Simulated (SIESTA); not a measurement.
# BaSr in SIESTA: the effect of basis

BaSr, a slab with vacuum:

```
CELL_PARAMETERS angstrom
4.27835 0.00000 0.00000
-1.33653 4.06423 0.00000
0.00000 0.00000 25.38124
ATOMIC_POSITIONS crystal
Sr 0.50000 0.50000 0.29549
Ba 0.00000 0.00000 0.43183
Sr 0.50000 0.50000 0.56817
Ba 0.00000 0.00000 0.70451
```

Alike in all runs:

* Program: SIESTA 5.4.2
* Task: single point
* Functional: PBE
* Potentials or basis: PseudoDojo 0.4 standard (PBE files)
* Grid cutoff: 500 Ry
* Energy shift: 0.003 Ry
* k mesh: 7 × 7 × 1
* Occupations: fermi-dirac, width 0.05 eV
* Spin: no spin polarisation

```csv
basis,largest force (eV/Å)
SZP,0.15
DZP,0.13
DZDP,0.15
TZP,?
TZDP,0.15
```

What does the run with basis TZP give?

Largest force 0.14 eV/Å.

Run times: 5 timed runs behind this (PBE single point; inputs of 4 atoms) needed 55 to 87 s of wall time each (median 67 s), on one thread of Arm Neoverse V1. The hosts were shared with other jobs.
